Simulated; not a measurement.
Cd2SeS (P3m1) from a database structure was relaxed with 3 functionals, cell and atoms free, the symmetry of the start kept (meshes: PBE 6×6×4, r2SCAN 6×6×4, PBEsol 6×6×4). Calculated for a static, non-magnetic cell.

The r2SCAN result:
```cif
data_structure
_symmetry_space_group_name_H-M 'P 1'
_symmetry_Int_Tables_number 1
_cell_length_a 4.2506
_cell_length_b 4.2506
_cell_length_c 6.9293
_cell_angle_alpha 90.000
_cell_angle_beta 90.000
_cell_angle_gamma 120.000
_cell_volume 108.42
loop_
_atom_site_label
_atom_site_type_symbol
_atom_site_fract_x
_atom_site_fract_y
_atom_site_fract_z
_atom_site_occupancy
Cd1 Cd 0.00000 0.00000 0.48932 1
Cd2 Cd 0.33333 0.66667 0.01058 1
Se1 Se 0.33333 0.66667 0.62643 1
S1 S 0.00000 0.00000 0.12167 1
```

It is trigonal, P3m1 (No. 156); conventional cell a = 4.251 Å, c = 6.929 Å, 27.11 Å³ an atom. Cd has 1 S at 2.55 Å and 3 Se at 2.63 Å; Cd has 3 S at 2.57 Å and 1 Se at 2.66 Å; Se has 4 Cd at 2.63–2.66 Å; S has 4 Cd at 2.55–2.57 Å.

**Question.** Order the functionals by the relaxed volume, smallest first.
A. PBEsol
B. r2SCAN
C. PBE

**Answer.** A (26.37 Å³/atom), B (27.11 Å³/atom), C (27.85 Å³/atom).

**Question.** What lattice does PBEsol give?

**Answer.** a = 4.211 Å, c = 6.871 Å; the volume differs by -2.7 % from r2SCAN's. Cd has 1 S at 2.52 Å and 3 Se at 2.61 Å; Cd has 3 S at 2.55 Å and 1 Se at 2.64 Å; Se has 4 Cd at 2.61–2.64 Å (further sites aren't listed).

**Question.** How does the cell change with PBE?

**Answer.** a = 4.288 Å, c = 6.997 Å; the volume differs by +2.7 % from r2SCAN's. Cd is surrounded by 1 S at 2.57 Å and 3 Se at 2.65 Å; Cd is surrounded by 3 S at 2.60 Å and 1 Se at 2.69 Å; Se is surrounded by 4 Cd at 2.65–2.69 Å (further sites aren't listed).

**Question.** Held at the r2SCAN cell, what mean stress does PBE find, and does its sign point to its own minimum?

**Answer.** Yes. PBE +1.40 GPa, and its relaxed volume is +2.7 % from r2SCAN's. Compression counts positive, so a positive stress asks for a larger cell.

Wall-clock times with 4 atoms in the input: PBE relaxation, 16 s; PBEsol relaxation, 24 s; PBE band structure, 24 s; r2SCAN relaxation, 42 s. They ran on 2 threads of Arm Neoverse V1. Launch command: `dft run input.yaml --threads 2 --pin off --max-ram 2211MiB --backend cpu --events-out ev --progress --plain --runs-dir out`. This isn't a like-for-like benchmark. The hosts were shared, and the program was a development build.
